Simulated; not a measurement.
Space group Cmc2_1 (No. 36). a = 6.392 Å, b = 5.271 Å, c = 5.341 Å, α = 90.00°, β = 90.00°, γ = 90.00°
```csv
atom,site,symmetry,x,y,z
H,4a,m..,0.5000,0.4490,0.1875
Br,4a,m..,0.5000,0.2523,0.9915
```

Equation of state of this HBr structure (not necessarily the ground state), with shape and atoms relaxed at each volume where symmetry leaves them free. These are results of DFT PBE+D3(BJ), scalar-relativistic, plane waves, PAW, not measurements.

Cutoff 420 eV; k points 6×6×4 on the computed 4-atom cell (Γ-centred); Gaussian smearing, width 0.02 eV; no spin polarisation.

```json
{"V (Å³/atom)": "19.795", "E − E(largest V) (meV/atom)": "4.65", "P (GPa)": "1.04", "gap on mesh (eV)": "4.50"}
{"V (Å³/atom)": "20.470", "E − E(largest V) (meV/atom)": "1.04", "P (GPa)": "0.70", "gap on mesh (eV)": "4.65"}
{"V (Å³/atom)": "21.145", "E − E(largest V) (meV/atom)": "-1.27", "P (GPa)": "0.42", "gap on mesh (eV)": "4.68"}
{"V (Å³/atom)": "21.820", "E − E(largest V) (meV/atom)": "-2.51", "P (GPa)": "0.19", "gap on mesh (eV)": "4.70"}
{"V (Å³/atom)": "22.494", "E − E(largest V) (meV/atom)": "-2.90", "P (GPa)": "0.00", "gap on mesh (eV)": "4.72"}
{"V (Å³/atom)": "23.169", "E − E(largest V) (meV/atom)": "-2.59", "P (GPa)": "-0.13", "gap on mesh (eV)": "4.75"}
{"V (Å³/atom)": "23.844", "E − E(largest V) (meV/atom)": "-1.74", "P (GPa)": "-0.26", "gap on mesh (eV)": "4.76"}
{"V (Å³/atom)": "24.744", "E − E(largest V) (meV/atom)": "0.00", "P (GPa)": "-0.37", "gap on mesh (eV)": "4.80"}
```

Fit a third-order Birch–Murnaghan equation to E(V).

V0 = 22.51 Å³/atom, B0 = 5 GPa, B0' = 6.6.

Wall times with 4 atoms in the input, where recorded: PBE+D3(BJ) fixed-volume relaxation (7 runs), 11 to 16 s each on one thread of AMD EPYC 9R14 (Zen 4); PBE+D3(BJ) cell relaxation, 42 s on one thread of Arm Neoverse V1. Launch command: `dft run input.yaml --threads 1 --pin off --max-ram 2560MiB --backend cpu --events-out ev --progress --plain --runs-dir out`. This isn't a like-for-like benchmark. The hosts were shared with other jobs. The program was a development build.
